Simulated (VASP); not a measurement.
Set up this calculation in VASP 6.6.1, as the native input.

* Task: single point
* Functional: PBEsol
* Potentials or basis: VASP PAW PBE potentials, release 64 (Os, Si)
* Cutoff: 500 eV
* k mesh: 9 × 9 × 9
* Occupations: gaussian, width 0.1 eV
* Spin: no spin polarisation
* Further INCAR settings: ALGO = Normal; EDIFF = 1e-06

The structure of SiOs lies in POSCAR:

```
SiOs
2.9378
    0.999996255702      0.000000000000      0.000000000000
    0.000000000000      0.999996255702      0.000000000000
    0.000000000000      0.000000000000      0.999996255702
Os Si
1 1
Direct
    0.0000000000      0.0000000000      0.0000000000
    0.5000000000      0.5000000000      0.5000000000
```

The cell comes from a database or a generator and needn't be the stable form of this composition.

One way to write it, as run:

INCAR

```
SYSTEM = SiOs
PREC = Accurate
ENCUT = 500
EDIFF = 1E-6
ISMEAR = 0
SIGMA = 0.1
LREAL = .False.
LASPH = .True.
NELM = 100
ALGO = Normal
ISIF = 2
LWAVE = .False.
LCHARG = .False.
GGA = PS
```

KPOINTS

```
Automatic mesh
0
Gamma
  9 9 9
  0 0 0
```

Potentials or basis: VASP PAW PBE potentials, release 64 (Os, Si).

Command:

```console
$ cat potpaw_PBE.64/Os/POTCAR potpaw_PBE.64/Si/POTCAR > POTCAR
$ mpirun -np 1 vasp_std > vasp.out
```

Results of the run:

```
Pressure               : 0.2 GPa
Band gap on the k mesh : none (metal or under the smearing width)
```

Caveat: the PAW data sets were made with another functional, which shifts forces and pressure a little.

Wall time 5.9 s on 1 thread of AMD EPYC 9R45 (Zen 5), with other jobs on the host, peak memory 0.11 GiB.
